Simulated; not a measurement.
## Telling polymorphs of Ca2Si apart by Ca-43

All values are calculated (DFT, PBE, plane waves and PAW, scalar-relativistic, 420 eV cutoff), not measured. Q(Ca-43) = -40.80 mb, I = 7/2. The cells come from the Materials Project (computed, not necessarily observed phases), with the atoms as given. Spin–orbit coupling is left out.

(1) Rank the structures by their largest Ca-43 |C_Q|, smallest first.
A.
Ca2Si
Space group Fm-3m (No. 225); a = 7.1705 Å.

```
site  Wyckoff  site symmetry       x       y       z
  Ca       8c           -43m  0.7500  0.7500  0.7500
  Si       4a           m-3m  0.0000  0.0000  0.0000
```
B.
Ca2Si
```cif
data_Ca2Si
_symmetry_space_group_name_H-M 'Pnma'
_symmetry_Int_Tables_number 62
_cell_length_a 7.6055
_cell_length_b 4.8322
_cell_length_c 9.0219
_cell_angle_alpha 90.000
_cell_angle_beta 90.000
_cell_angle_gamma 90.000
loop_
_atom_site_label
_atom_site_type_symbol
_atom_site_symmetry_multiplicity
_atom_site_Wyckoff_symbol
_atom_site_fract_x
_atom_site_fract_y
_atom_site_fract_z
Ca1 Ca 4 c 0.3457 0.7500 0.0751
Ca5 Ca 4 c 0.0191 0.2500 0.1786
Si Si 4 c 0.7531 0.2500 0.6040
```

Results:

(1) A (0 MHz), B (1.21 MHz).

In Ca2Si (Pnma) small gradients can still move by 0.1 × 10²¹ V/m² or more with the k-mesh.

Time and hardware: of two timed runs behind this (inputs of 3 to 12 atoms), the shorter needed 2.5 s of wall time and the longer 16 s, on one thread of Intel Xeon 6975P-C (Granite Rapids) or Intel Xeon Platinum 8488C (Sapphire Rapids). The hosts were shared with other jobs. The program was a development build.
